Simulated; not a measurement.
# ThAs: a single-point run

Wanted: a converged single-point run for ThAs, and a check of what comes out. The structure is shown as the input types it.

Method: DFT, PBE, all-electron PAW with datasets made for the crystal, scalar-relativistic.

## (1) The system as given

It takes space group Fm-3m (No. 225, cubic). The conventional cell has a = 6.089 Å, b = 6.089 Å, c = 6.089 Å, α = 90.00°, β = 90.00°, γ = 90.00°. Th (site symmetry m-3m) is surrounded by 6 As at 3.04 Å. As (site symmetry m-3m) is surrounded by 6 Th at 3.04 Å.

Structure file:

```xyz
2
Lattice="0.0000 3.0446 3.0446 3.0446 0.0000 3.0446 3.0446 3.0446 0.0000" Properties=species:S:1:pos:R:3 pbc="T T T"
Th    0.0000    0.0000    0.0000
As    3.0446    3.0446    3.0446
```

## (2) The run

File input.yaml:

```yaml
crystal:
  lattice:
    - [0.0, 3.0445638878, 3.0445638878]
    - [3.0445638878, 0.0, 3.0445638878]
    - [3.0445638878, 3.0445638878, 0.0]
  atoms:
    - { symbol: Th, position: [0.0, 0.0, 0.0] }
    - { symbol: As, position: [0.5, 0.5, 0.5] }
kpoints:
  mp_grid: { grid: [11, 11, 11] }
scf:
  occupations: { method: fermi_dirac, width: 0.08 }
  mixing: { algorithm: anderson, beta: 0.005, ndim: 1 }
  max_iter: 60
hamiltonian:
  xc: pbe
  pseudopotentials: { kind: all_electron, datasets: crystal }
output:
  forces: true
  stress: true
  eigenvalues: true
  efg: { contact_densities: true }
```

The run is started by

```console
$ dft run input.yaml --threads 1 --pin off --max-ram 2048MiB --backend cpu --events-out ev --progress --plain --runs-dir out
```

What happens when this is run?

The SCF did not converge in 60 cycles. The density residual dr2 creeps down, from 4.75 to 3.06 eV (threshold 6.2e-8), too slowly to finish within the cap. At the rate of its last cycles it would need about 2200 more. Its numbers are not properties of the system.

The suspect setting: scf.mixing.algorithm is anderson; scf.mixing.beta is 0.005; scf.mixing.ndim is 1. The mixing step is so small that the density hardly moves per cycle. Several mixing settings were changed at once, so this run can't tell how much each is to blame.

The cure: delete scf.mixing.algorithm, scf.mixing.beta and scf.mixing.ndim (the default then holds).

Of two timed runs behind this (inputs of 2 atoms; 1 unconverged or failed), the shorter lasted 7 s of wall time and the longer 11 s, on one thread of AMD EPYC 9R45 (Zen 5). The hosts were shared, and the program was a development build.
